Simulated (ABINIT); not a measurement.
# AlAs (F-43m) in ABINIT: further runs

One crystal, AlAs, is run at these levels: r2SCAN; tasks: band structure.

All numbers are computed with ABINIT 10.8.3 (patched build); they aren't measurements. Logs are shortened: lines on timing, memory, paths and dates and some standing lists are left out, and cuts for length are marked. The log counts tension as positive stress, the text compression.

### 1 The structure

It takes space group F-43m (No. 216, cubic). The conventional cell has a = 5.661 Å, b = 5.661 Å, c = 5.661 Å, α = 90.00°, β = 90.00°, γ = 90.00°. As (site symmetry -43m) has 4 Al at 2.45 Å as nearest neighbours. Al (site symmetry -43m) has 4 As at 2.45 Å as nearest neighbours.

### 2 Band structure, r2SCAN

run.abi reads:

```
# Datasets: ground state, then fixed potential
ndtset 2

# Pseudopotentials
pp_dirpath "./"
pseudos "As.GGA_PBE-dft.xml, Al.GGA_PBE-dft.xml"

# Structure
acell 3*1.0 Angstrom
rprim
     0.0000000000     2.8304000000     2.8304000000
     2.8304000000     0.0000000000     2.8304000000
     2.8304000000     2.8304000000     0.0000000000
ntypat 2
znucl 33 13
natom 2
typat 1 2
xred
     0.7500000000     0.7500000000     0.7500000000
     0.0000000000     0.0000000000     0.0000000000

# Plane-wave basis
ecut 18.0
pawecutdg 36.0
pawovlp 30

# Exchange and correlation
ixc -497498
usekden 1
pawxcdev 0

# Bands and occupations
occopt 3
tsmear 0.00183747

# SCF cycle
nstep 100

# Output
iomode 3
prtwf 0
prteig 0
prtebands 0
enunit 1
prtden1 1
prtkden1 1

# Dataset 1
kptopt1 1
ngkpt1 8 8 8
nshiftk1 1
shiftk1 0.0 0.0 0.0
nband1 13
tolvrs1 1.0e-7

# Dataset 2: bands along G-X-W-K-G-L-U-W-L-K
iscf2 -2
getden2 1
getkden2 1
nband2 19
nbdbuf2 4
tolwfr2 1.0e-11
kptopt2 -9
ndivsm2 6
prteig2 1
prtvol2 -3
kptbounds2
     0.0000000000     0.0000000000     0.0000000000
     0.5000000000     0.0000000000     0.5000000000
     0.5000000000     0.2500000000     0.7500000000
     0.3750000000     0.3750000000     0.7500000000
     0.0000000000     0.0000000000     0.0000000000
     0.5000000000     0.5000000000     0.5000000000
     0.6250000000     0.2500000000     0.6250000000
     0.5000000000     0.2500000000     0.7500000000
     0.5000000000     0.5000000000     0.5000000000
     0.3750000000     0.3750000000     0.7500000000
```

Potentials or basis: unnamed-code PAW PBE default generated set, frozen core.

Run with:

```
$ mpirun --bind-to none -np 4 abinit run.abi > log 2>&1
```

run.abo:

```text
[... set-up lines left out ...]
 ETOT  1  -106.16017079056    -1.062E+02 3.966E+01 1.807E+00
 ETOT  2  -106.94068286092    -7.805E-01 6.790E-01 1.986E+00
 ETOT  3  -106.93094344873     9.739E-03 1.782E-01 7.431E-01
 ETOT  4  -106.92832251820     2.621E-03 3.815E-02 3.972E-02
 ETOT  5  -106.92838483998    -6.232E-05 1.270E-02 2.301E-02
 ETOT  6  -106.92830761773     7.722E-05 4.042E-02 1.472E-03
 ETOT  7  -106.92830136765     6.250E-06 4.234E-03 5.258E-04
 ETOT  8  -106.92829807486     3.293E-06 3.835E-03 1.280E-05
 ETOT  9  -106.92829808411    -9.253E-09 9.734E-04 7.929E-07
 ETOT 10  -106.92829808294     1.170E-09 7.164E-04 1.459E-07
 ETOT 11  -106.92829808266     2.864E-10 2.774E-04 8.247E-09

 At SCF step   11       nres2   =  8.25E-09 < tolvrs=  1.00E-07 =>converged.

Result for kinetic energy density :

--------------------------------------------------------------------------------
 Total kinetic energy density [Ha/Bohr^3]
)     Maximum=    1.6866E-01  at reduced coord.    0.7556    0.8000    0.8000
)     Minimum=    7.2018E-04  at reduced coord.    0.0222    0.0222    0.0222
   Integrated=    4.6699E+00
--------------------------------------------------------------------------------

 Cartesian components of stress tensor (hartree/bohr^3)
  sigma(1 1)= -1.89057017E-05  sigma(3 2)=  0.00000000E+00
  sigma(2 2)= -1.89057017E-05  sigma(3 1)=  0.00000000E+00
  sigma(3 3)= -1.89057017E-05  sigma(2 1)=  0.00000000E+00

--- !ResultsGS
iteration_state: {dtset: 1, }
comment   : Summary of ground state results
lattice_vectors:
- [  0.0000000,   5.3486808,   5.3486808, ]
- [  5.3486808,   0.0000000,   5.3486808, ]
- [  5.3486808,   5.3486808,   0.0000000, ]
lattice_lengths: [   7.56418,    7.56418,    7.56418, ]
lattice_angles: [ 60.000,  60.000,  60.000, ] # degrees, (23, 13, 12)
lattice_volume:   3.0603426E+02
convergence: {deltae:  2.864E-10, res2:  8.247E-09, residm:  2.774E-04, diffor: null, }
etotal    :  -1.06928298E+02
entropy   :   0.00000000E+00
fermie    :   7.14710802E-02
cartesian_stress_tensor: # hartree/bohr^3
- [ -1.89057017E-05,   0.00000000E+00,   0.00000000E+00, ]
- [  0.00000000E+00,  -1.89057017E-05,   0.00000000E+00, ]
- [  0.00000000E+00,   0.00000000E+00,  -1.89057017E-05, ]
pressure_GPa:   5.5622E-01
xred      :
- [  7.5000E-01,   7.5000E-01,   7.5000E-01, As]
- [  0.0000E+00,   0.0000E+00,   0.0000E+00, Al]
cartesian_forces: # hartree/bohr
- [  2.51711152E-29,   2.51711152E-29,  -7.55133455E-29, ]
- [ -2.51711152E-29,  -2.51711152E-29,   7.55133455E-29, ]
force_length_stats: {min:   8.34831446E-29, max:   8.34831446E-29, mean:   8.34831446E-29, }
...

 Integrated electronic density in atomic spheres:
 ------------------------------------------------
 Atom  Sphere_radius  Integrated_density
    1        2.63806         14.42902928
    2        2.63806          2.19001748

================================================================================

 ----iterations are completed or convergence reached----

 Mean square residual over all n,k,spin=   23.619E-07; max=  27.743E-05
 reduced coordinates (array xred) for    2 atoms
       0.750000000000      0.750000000000      0.750000000000
       0.000000000000      0.000000000000      0.000000000000
 rms dE/dt=  2.6926E-28; max dE/dt=  2.6926E-28; dE/dt below (all hartree)
    1       0.000000000000      0.000000000000     -0.000000000000
    2      -0.000000000000     -0.000000000000      0.000000000000

 cartesian coordinates (angstrom) at end:
    1      4.24560000000000     4.24560000000000     4.24560000000000
    2      0.00000000000000     0.00000000000000     0.00000000000000

 cartesian forces (hartree/bohr) at end:
    1      0.00000000000000     0.00000000000000    -0.00000000000000
    2     -0.00000000000000    -0.00000000000000     0.00000000000000
 frms,max,avg= 4.8199016E-29 7.5513346E-29   0.000E+00  0.000E+00  0.000E+00 h/b

 cartesian forces (eV/Angstrom) at end:
    1      0.00000000000000     0.00000000000000    -0.00000000000000
    2     -0.00000000000000    -0.00000000000000     0.00000000000000
 frms,max,avg= 2.4784931E-27 3.8830524E-27   0.000E+00  0.000E+00  0.000E+00 e/A
 length scales=  1.889726125908  1.889726125908  1.889726125908 bohr
[... 92 lines left out ...]
  7.48E-12  4.41E-12  5.24E-12  2.59E-12  1.68E-12  7.24E-12  2.54E-12  3.35E-12
  3.00E-12  2.88E-12  7.22E-12  3.05E-12  4.84E-12  4.09E-12  8.55E-12  3.73E-12
  1.46E-12  3.38E-09  5.68E-08
 -1.2492E+00 -1.2492E+00 -1.2492E+00 -1.2487E+00 -1.2487E+00 -4.1471E-01
  3.8117E-02  3.8117E-02  3.8117E-02  1.3717E-01  2.1141E-01  2.1141E-01
  2.1141E-01  3.8952E-01  3.8952E-01  3.9620E-01  4.9033E-01  4.9033E-01
  4.9033E-01
 Non-SCF case, kpt    2 (  0.02941  0.00000  0.02941), residuals and eigenvalues=
  3.35E-12  2.60E-12  9.25E-12  2.15E-12  3.56E-12  9.91E-13  4.55E-12  5.63E-12
  5.64E-12  6.50E-12  1.81E-12  1.62E-12  4.55E-12  3.47E-12  8.65E-12  6.43E-12
  1.81E-10  9.00E-09  2.61E-09
 -1.2492E+00 -1.2492E+00 -1.2492E+00 -1.2487E+00 -1.2487E+00 -4.1427E-01
  3.4066E-02  3.6873E-02  3.6873E-02  1.4146E-01  2.0981E-01  2.1334E-01
[... 796 lines left out ...]
  6.25E-12  2.42E-12  8.30E-12  1.75E-12  5.28E-12  5.03E-12  2.17E-12  4.34E-06
  1.15E-05  9.93E-05  1.06E-03
 -1.2492E+00 -1.2492E+00 -1.2491E+00 -1.2487E+00 -1.2487E+00 -3.4144E-01
 -1.5417E-01 -9.1597E-02 -2.7090E-02  1.3926E-01  2.5534E-01  3.4786E-01
  3.4997E-01  3.8588E-01  4.1493E-01  6.0452E-01  6.2972E-01  6.5009E-01
  6.8296E-01
 Non-SCF case, kpt  103 (  0.37500  0.37500  0.75000), residuals and eigenvalues=
  1.67E-12  3.03E-12  1.50E-12  9.81E-12  9.19E-13  9.25E-12  1.71E-12  7.01E-12
  9.77E-12  2.05E-12  2.08E-12  4.86E-12  9.59E-13  2.88E-12  3.59E-12  2.25E-05
  1.43E-04  8.32E-05  4.78E-04
 -1.2492E+00 -1.2491E+00 -1.2491E+00 -1.2487E+00 -1.2487E+00 -3.4013E-01
 -1.5543E-01 -9.0353E-02 -3.0187E-02  1.3487E-01  2.3820E-01  3.6227E-01
  3.7190E-01  3.8406E-01  4.2051E-01  6.1414E-01  6.4203E-01  6.5546E-01
  6.7624E-01

Result for kinetic energy density :

--------------------------------------------------------------------------------
 Total kinetic energy density [Ha/Bohr^3]
)     Maximum=    1.6866E-01  at reduced coord.    0.7556    0.8000    0.8000
)     Minimum=    7.2018E-04  at reduced coord.    0.0222    0.0222    0.0222
   Integrated=    4.6699E+00
--------------------------------------------------------------------------------

--- !ResultsGS
iteration_state: {dtset: 2, }
comment   : Summary of ground state results
lattice_vectors:
- [  0.0000000,   5.3486808,   5.3486808, ]
- [  5.3486808,   0.0000000,   5.3486808, ]
- [  5.3486808,   5.3486808,   0.0000000, ]
lattice_lengths: [   7.56418,    7.56418,    7.56418, ]
lattice_angles: [ 60.000,  60.000,  60.000, ] # degrees, (23, 13, 12)
lattice_volume:   3.0603426E+02
convergence: {deltae:  0.000E+00, res2:  0.000E+00, residm:  9.974E-12, diffor:  0.000E+00, }
etotal    :  -1.06928298E+02
entropy   :   0.00000000E+00
fermie    :   7.14710802E-02
cartesian_stress_tensor: null
pressure_GPa: null
xred      :
- [  7.5000E-01,   7.5000E-01,   7.5000E-01, As]
- [  0.0000E+00,   0.0000E+00,   0.0000E+00, Al]
cartesian_forces: null
force_length_stats: {min: null, max: null, mean: null, }
...

 Integrated electronic density in atomic spheres:
 ------------------------------------------------
 Atom  Sphere_radius  Integrated_density
    1        2.63806         14.42902928
    2        2.63806          2.19001748

================================================================================

 ----iterations are completed or convergence reached----

 Mean square residual over all n,k,spin=   42.572E-13; max=  99.736E-13
 reduced coordinates (array xred) for    2 atoms
       0.750000000000      0.750000000000      0.750000000000
       0.000000000000      0.000000000000      0.000000000000

 cartesian coordinates (angstrom) at end:
    1      4.24560000000000     4.24560000000000     4.24560000000000
    2      0.00000000000000     0.00000000000000     0.00000000000000
 length scales=  1.889726125908  1.889726125908  1.889726125908 bohr
              =  1.000000000000  1.000000000000  1.000000000000 angstroms
 Eigenvalues (   eV  ) for nkpt= 103  k points:
 kpt#   1, nband= 19, wtk=  1.00000, kpt=  0.0000  0.0000  0.0000 (reduced coord)
 -33.99271  -33.99271  -33.99271  -33.97951  -33.97951  -11.28475    1.03721    1.03721
   1.03721    3.73251    5.75275    5.75275    5.75275   10.59944   10.59944   10.78124
  13.34256   13.34256   13.34256
 kpt#   2, nband= 19, wtk=  1.00000, kpt=  0.0294  0.0000  0.0294 (reduced coord)
 -33.99272  -33.99269  -33.99269  -33.97951  -33.97950  -11.27275    0.92698    1.00337
   1.00337    3.84944    5.70918    5.80538    5.80538   10.44170   10.61566   10.84995
  13.36998   13.36998   13.44945
 kpt#   3, nband= 19, wtk=  1.00000, kpt=  0.0588  0.0000  0.0588 (reduced coord)
 -33.99274  -33.99263  -33.99263  -33.97952  -33.97947  -11.23684    0.64173    0.90679
   0.90679    4.15184    5.58579    5.95815    5.95815   10.04830   10.66431   11.05179
  13.45224   13.45224   13.69728
 kpt#   4, nband= 19, wtk=  1.00000, kpt=  0.0882  0.0000  0.0882 (reduced coord)
 -33.99278  -33.99254  -33.99254  -33.97955  -33.97943  -11.17737    0.25880    0.75997
   0.75997    4.55199    5.40064    6.19808    6.19808    9.55760   10.74537   11.36782
  13.58939   13.58939   13.98391
 kpt#   5, nband= 19, wtk=  1.00000, kpt=  0.1176  0.0000  0.1176 (reduced coord)
[... 381 lines left out ...]
  -0.51439    4.11409    7.52390    8.40123    8.56422   10.86809   11.47469   14.82534
  16.73526   16.89193   19.36672
 kpt# 101, nband= 19, wtk=  1.00000, kpt=  0.4000  0.4000  0.7000 (reduced coord)
 -33.99262  -33.99125  -33.99098  -33.97969  -33.97893   -9.35148   -4.19348   -2.40131
  -0.63363    3.93968    7.38617    8.87195    8.94742   10.68283   11.33189   15.65093
  16.97328   17.31908   19.21653
 kpt# 102, nband= 19, wtk=  1.00000, kpt=  0.3875  0.3875  0.7250 (reduced coord)
 -33.99274  -33.99113  -33.99088  -33.97976  -33.97887   -9.29118   -4.19522   -2.49247
  -0.73715    3.78939    6.94807    9.46573    9.52321   10.50020   11.29078   16.44976
  17.13547   17.68992   18.58422
 kpt# 103, nband= 19, wtk=  1.00000, kpt=  0.3750  0.3750  0.7500 (reduced coord)
 -33.99287  -33.99103  -33.99081  -33.97982  -33.97881   -9.25552   -4.22950   -2.45864
  -0.82144    3.66997    6.48183    9.85789   10.12000   10.45093   11.44279   16.71162
  17.47052   17.83589   18.40155

== END DATASET(S) ==============================================================
================================================================================

 -outvars: echo values of variables after computation  --------
            acell      1.8897261259E+00  1.8897261259E+00  1.8897261259E+00 Bohr
           etotal1    -1.0692829808E+02
            fcart1     2.5171115181E-29  2.5171115181E-29 -7.5513345543E-29
                      -2.5171115181E-29 -2.5171115181E-29  7.5513345543E-29
            rprim      0.0000000000E+00  2.8304000000E+00  2.8304000000E+00
                       2.8304000000E+00  0.0000000000E+00  2.8304000000E+00
                       2.8304000000E+00  2.8304000000E+00  0.0000000000E+00
           strten1    -1.8905701685E-05 -1.8905701685E-05 -1.8905701685E-05
                       0.0000000000E+00  0.0000000000E+00  0.0000000000E+00
           xangst      4.2456000000E+00  4.2456000000E+00  4.2456000000E+00
                       0.0000000000E+00  0.0000000000E+00  0.0000000000E+00
             xred      7.5000000000E-01  7.5000000000E-01  7.5000000000E-01
                       0.0000000000E+00  0.0000000000E+00  0.0000000000E+00
 Calculation completed.
```

Wall time 95 s (4 MPI ranks of Arm Neoverse V1, shared host); peak memory 0.92 GiB.

Results:

```
Free energy             : -2909.6672 eV
Pressure                : 0.6 GPa
Band gap on the k mesh  : 1.80 eV, indirect (least direct gap 2.70 eV)
Band gap along the path : 1.80 eV, indirect (least direct gap 2.70 eV)
```

Levels at the corners of the path, in eV from the valence-band top:
```csv
point,band 7,band 8,band 9,band 10,band 11,band 12
Γ,0.00,0.00,0.00,2.70,4.72,4.72
X,-5.54,-2.24,-2.24,1.80,2.69,11.19
W,-5.17,-3.26,-2.88,4.73,6.17,6.31
K,-5.27,-3.50,-1.86,2.63,5.44,8.82
Γ,0.00,0.00,0.00,2.70,4.72,4.72
L,-5.70,-0.85,-0.85,2.65,5.12,5.12
U,-5.27,-3.50,-1.86,2.63,5.44,8.82
W,-5.17,-3.26,-2.88,4.73,6.17,6.31
L,-5.70,-0.85,-0.85,2.65,5.12,5.12
K,-5.27,-3.50,-1.86,2.63,5.44,8.82
```

Caveat: totals of a meta-GGA on PAW files have another zero than those of a GGA; the PAW data sets were made with another functional, which shifts forces and pressure a little; the atomic spheres overlap. r2SCAN opens gaps a little over a GGA but as a rule still falls short of measured ones.

[end of part 1 of 2]
